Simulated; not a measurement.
**Rigid cleavage in InGaP2**

Computed with DFT LDA, scalar-relativistic, plane waves, PAW. The runs took a 420 eV cutoff, a Γ-centred 9×5×4 mesh and Gaussian smearing (0.03 eV). No spin polarisation. Energies are free energies at this smearing, counted from the undisturbed cell; pressure is positive in compression.

Zero of the scan (as given, not relaxed at this level; it stands at -4.4 GPa, and it needn't be the usual structure):

```
In Ga P
1.0
     2.02737   -3.51151    0.00000
     2.02737   -1.17050   -6.63434
    10.13686    3.51151    0.00000
In Ga P
3 3 6
Direct
  0.66700 0.49926 0.06345
  0.00033 0.49926 0.39678
  0.33366 0.49926 0.73012
  0.00029 0.99934 0.89677
  0.33363 0.99934 0.23011
  0.66696 0.99934 0.56344
  0.15943 0.64128 0.93656
  0.49277 0.64128 0.26989
  0.82610 0.64128 0.60322
  0.83994 0.11013 0.10669
  0.17328 0.11013 0.44002
  0.50661 0.11013 0.77335
```

The cut lies on the cell's a–b face, a (0 1 -1) plane (indices in the standard cell, whose axes needn't be the Cartesian ones shown) of area 27.32 Å², between layers 1.32 Å apart. Vector c is lengthened by d along the normal with the atoms' Cartesian places fixed: one unrelaxed cut a cell.

(d (Å), energy (J/m²)): (-0.30, 0.15), (-0.15, 0.00), (0.00, 0.00), (0.25, 0.24), (0.50, 0.67), (0.75, 1.16), (1.00, 1.64), (1.50, 2.40), (2.00, 2.85), (3.00, 3.18), (4.50, 3.27), (6.00, 3.29)

Where the gap reads zero the k-mesh, chosen for the insulator, is on the coarse side.

Cost: 12 runs of about 23 core-minutes in all, on Intel Xeon 6975P-C (Granite Rapids) (shared hosts).